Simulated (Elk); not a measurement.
# SnSe under changes of volume

One of the cells (27.816 Å³/atom); the others are scaled copies at fixed shape and fractional positions:

```
CELL_PARAMETERS angstrom
0.00000 3.02993 3.02993
3.02993 0.00000 3.02993
3.02993 3.02993 0.00000
ATOMIC_POSITIONS crystal
Sn 0.00000 0.00000 0.00000
Se 0.50000 0.50000 0.50000
```

Measurements of this composition are mostly on another form, of space group No. 62.

```yaml
Program: Elk 11.2.3 (patched build)
Functional: PBEsol
Potentials_or_basis: APW+lo converged
rgkmax: 10
k_mesh: 8 × 8 × 8
Occupations: fermi-dirac, width 0.05 eV
Spin: no spin polarisation
```

```csv
volume (Å³/atom),energy over the lowest point (meV/atom),gap on the mesh (eV)
25.635,2.73,0.76
26.180,0.00,0.75
26.725,?,?
27.816,14.31,0.57
28.362,25.37,0.49
28.907,39.00,0.41
```

Problem. What does the run at 26.725 Å³/atom give?

Solution. Energy over the lowest point 1.25 meV/atom; gap on the mesh 0.73 eV.

Worked out: A Birch-Murnaghan fit of order 3 (a polynomial in V^(-2/3)) to the other rows has its minimum at 26.27 Å³/atom with B0 = V·E''(V) = 56 GPa and B' = 4.2. It gives 1.28 meV/atom at 26.725 Å³/atom, against the run's 1.25. A parabola through the other rows of the gap, of slope -2.39 eV per unit of ln V there, gives 0.70 eV, against the run's 0.73.

Energies are extrapolated to zero smearing.

Caveats: spin-orbit coupling is left out, which moves the levels of the heavy elements.

A mesh can miss the band edges.

Time and hardware: 6 timed runs behind this (PBEsol equation of state; inputs of 2 atoms) took 13 to 14 s of wall time each (median 13 s), on 4 threads of AMD EPYC 9R45 (Zen 5). Launch command: `OMP_NUM_THREADS=4 elk`. The hosts were shared with other jobs, which can slow a run.
